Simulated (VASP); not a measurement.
The system is AgAu3.

```
CELL_PARAMETERS angstrom
4.12163 0.00000 0.00000
0.00000 4.12163 0.00000
0.00000 0.00000 4.12163
ATOMIC_POSITIONS crystal
Ag 0.50000 0.50000 0.50000
Au 0.50000 0.00000 0.00000
Au 0.00000 0.50000 0.00000
Au 0.00000 0.00000 0.50000
```

The cell comes from a database or a generator and needn't be the stable form of this composition.

- Program: VASP 6.6.1
- Task: relaxation of cell and atoms
- Functional: PBE
- Potentials or basis: VASP PAW PBE potentials, release 64 (Ag, Au)
- Cutoff: 600 eV
- k mesh: 12 × 12 × 12
- Occupations: gaussian, width 0.1 eV
- Spin: no spin polarisation

At the start: pressure 2.7 GPa; volume 17.50 Å³/atom.

Question: How do energy, volume and symmetry change on relaxing?

Answer: Over 3 steps the energy falls by 2.9 meV/atom and the volume is 17.86 Å³/atom (+2.0 %); space group Pm-3m (No. 221, to 0.05 Å).

The path:
| step | energy change (eV) | largest force (eV/Å) | pressure (GPa) | volume (Å³) |
| --- | --- | --- | --- | --- |
| 1 | 0.0000 | 0.0000 | 2.67 | 70.02 |
| 2 | 0.0015 | 0.0000 | -2.59 | 73.02 |
| 3 | -0.0116 | 0.0000 | 0.02 | 71.44 |

Final structure:
```xyz
4
Lattice="4.1494 0.0000 0.0000 0.0000 4.1494 0.0000 0.0000 0.0000 4.1494" Properties=species:S:1:pos:R:3 pbc="T T T"
Ag    2.0747    2.0747    2.0747
Au    2.0747    0.0000    0.0000
Au    0.0000    2.0747    0.0000
Au    0.0000    0.0000    2.0747
```

The PBE cell relaxation behind this (4 atoms in its input) took 3.2 min (wall time) on one MPI rank of Intel Xeon 6975P-C (Granite Rapids). Launch command: `mpirun -np 1 vasp_std > vasp.out`. The host was shared with other jobs, which can slow a run.
